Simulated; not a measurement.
**AgBr: no result**

We look at AgBr: an experimental structure (space group Fm-3m), with 2 atoms per cell. Source: COD entry 9011682, which need not be the ambient phase.

Method: DFT, r2SCAN, PAW, plane waves, scalar-relativistic.

```yaml
crystal:
  lattice:
    - [0.0, 2.88605, 2.88605]
    - [2.88605, 0.0, 2.88605]
    - [2.88605, 2.88605, 0.0]
  atoms:
    - { symbol: Ag, position: [0.5, 0.5, 0.5] }
    - { symbol: Br, position: [0.0, 0.0, 0.0] }
hamiltonian:
  xc: r2scan
  pseudopotentials: { kind: paw }
basis:
  ecutwfc: 500
kpoints:
  mp_grid: { grid: [6, 6, 6] }
scf:
  occupations: { method: fermi_dirac, width: 0.02 }
  lower_state_search: "off"
  algorithm: density_mixing
  max_iter: 60
  mixing: { algorithm: anderson, ndim: 1, beta: 0.9, preconditioner: none }
output:
  forces: true
  stress: true
```

The starting density is a sum of atomic densities corrected by a trained network, so it is already close to self-consistency.

Gaps of semilocal functionals run low against measured ones.

The run was started with:
```sh
dft run input.yaml --threads 2 --pin off --max-ram 5120MiB --backend cpu --events-out ev --progress --plain --runs-dir out
```

It took 49 s on 2 threads of Arm Neoverse V2, with other jobs on the host, peak memory 0.34 GiB.

```
SCF iter   1: F=-10397.704945 eV  HF=-10397.713529 eV  |F-HF|=8.58e-3  |Δ(HF+E_count)|=         —  Δρ=7.51e-3  dr2=2.34e-2  dr2_τ=5.18e-3  ethr=1.77e-3  ⟨swp⟩=5.2  Hψ=1449  notcnv=0
SCF iter   2: F=-10397.699947 eV  HF=-10397.721609 eV  |F-HF|=2.17e-2  |Δ(HF+E_count)|=   8.08e-3  Δρ=7.66e-3  dr2=2.35e-2  dr2_τ=1.36e-3  ethr=8.99e-5  ⟨swp⟩=2.9  Hψ=768  notcnv=0
SCF iter   3: F=-10397.682378 eV  HF=-10397.731199 eV  |F-HF|=4.88e-2  |Δ(HF+E_count)|=   9.59e-3  Δρ=1.11e-2  dr2=5.24e-2  dr2_τ=2.75e-3  ethr=8.99e-5  ⟨swp⟩=3.0  Hψ=652  notcnv=0
SCF iter   4: F=-10397.634623 eV  HF=-10397.755280 eV  |F-HF|=1.21e-1  |Δ(HF+E_count)|=   2.41e-2  Δρ=1.69e-2  dr2=1.29e-1  dr2_τ=6.72e-3  ethr=8.99e-5  ⟨swp⟩=3.0  Hψ=800  notcnv=0
SCF iter   5: F=-10397.524253 eV  HF=-10397.818762 eV  |F-HF|=2.95e-1  |Δ(HF+E_count)|=   6.35e-2  Δρ=2.62e-2  dr2=3.13e-1  dr2_τ=1.66e-2  ethr=8.99e-5  ⟨swp⟩=3.4  Hψ=772  notcnv=0
SCF iter   6: F=-10397.208215 eV  HF=-10397.969478 eV  |F-HF|=7.61e-1  |Δ(HF+E_count)|=   1.51e-1  Δρ=4.16e-2  dr2=8.11e-1  dr2_τ=4.21e-2  ethr=8.99e-5  ⟨swp⟩=4.0  Hψ=940  notcnv=0
SCF iter   7: F=-10396.570193 eV  HF=-10398.380406 eV  |F-HF|=1.81e0  |Δ(HF+E_count)|=   4.11e-1  Δρ=6.42e-2  dr2=1.92e0  dr2_τ=1.04e-1  ethr=8.99e-5  ⟨swp⟩=4.0  Hψ=989  notcnv=0
[... 46 iterations left out ...]
SCF iter  54: F=-7371.812638 eV  HF=-12265.902944 eV  |F-HF|=4.89e3  |Δ(HF+E_count)|=    1.29e3  Δρ=2.92e0  dr2=5.39e3  dr2_τ=7.75e2  ethr=8.99e-5  ⟨swp⟩=29.8  Hψ=11425  notcnv=0  defer=91
SCF iter  55: F=-8701.217689 eV  HF=-13559.589502 eV  |F-HF|=4.86e3  |Δ(HF+E_count)|=    1.29e3  Δρ=2.92e0  dr2=5.39e3  dr2_τ=7.84e2  ethr=8.99e-5  ⟨swp⟩=15.4  Hψ=6541  notcnv=0  defer=32
SCF iter  56: F=-7371.675354 eV  HF=-12265.915415 eV  |F-HF|=4.89e3  |Δ(HF+E_count)|=    1.29e3  Δρ=2.92e0  dr2=5.39e3  dr2_τ=7.75e2  ethr=8.99e-5  ⟨swp⟩=28.4  Hψ=11284  notcnv=0  defer=91
SCF iter  57: F=-8701.199006 eV  HF=-13559.705988 eV  |F-HF|=4.86e3  |Δ(HF+E_count)|=    1.29e3  Δρ=2.92e0  dr2=5.39e3  dr2_τ=7.84e2  ethr=8.99e-5  ⟨swp⟩=16.0  Hψ=6551  notcnv=0  defer=31
SCF iter  58: F=-7371.610044 eV  HF=-12265.921604 eV  |F-HF|=4.89e3  |Δ(HF+E_count)|=    1.29e3  Δρ=2.92e0  dr2=5.39e3  dr2_τ=7.75e2  ethr=8.99e-5  ⟨swp⟩=31.9  Hψ=21734  notcnv=0
SCF iter  59: F=-8701.198613 eV  HF=-13559.763458 eV  |F-HF|=4.86e3  |Δ(HF+E_count)|=    1.29e3  Δρ=2.92e0  dr2=5.39e3  dr2_τ=7.84e2  ethr=8.99e-5  ⟨swp⟩=19.2  Hψ=10714  notcnv=0
SCF iter  60: F=-7371.627712 eV  HF=-12265.914554 eV  |F-HF|=4.89e3  |Δ(HF+E_count)|=    1.29e3  Δρ=2.92e0  dr2=5.39e3  dr2_τ=7.75e2  ethr=8.99e-5  ⟨swp⟩=32.1  Hψ=20622  notcnv=0
did not converge after 60 iterations: dr2 = 5.39e3 (threshold 1.00e-7), under the density mixer `anderson` [...]
```

**Question.** Diagnose the failure and say what to change.

**Answer.** The run falls into a cycle of 2 steps and the residual stays around 5e+03 eV: the energy estimate swings by 1300 eV, as each step overshoots and the next one undoes it. The setting at fault is “linear mixing, β 0.9, no preconditioner”: with the default settings (MSR1 mixing, preconditioner none) the same cell converges in 6 iterations, with a gap of 1.29 eV on the k-mesh. Simple mixing is stable only while β stays under 2 divided by the largest eigenvalue of the (preconditioned) dielectric matrix; here it overshoots. Changes that cure it: mixing history raised to 8 (7 iterations); β lowered to 0.225 (23 iterations); a switch to direct minimisation allowed after 20 iterations, with a limit of 60 (27 iterations); Kerker preconditioner added (10 iterations).
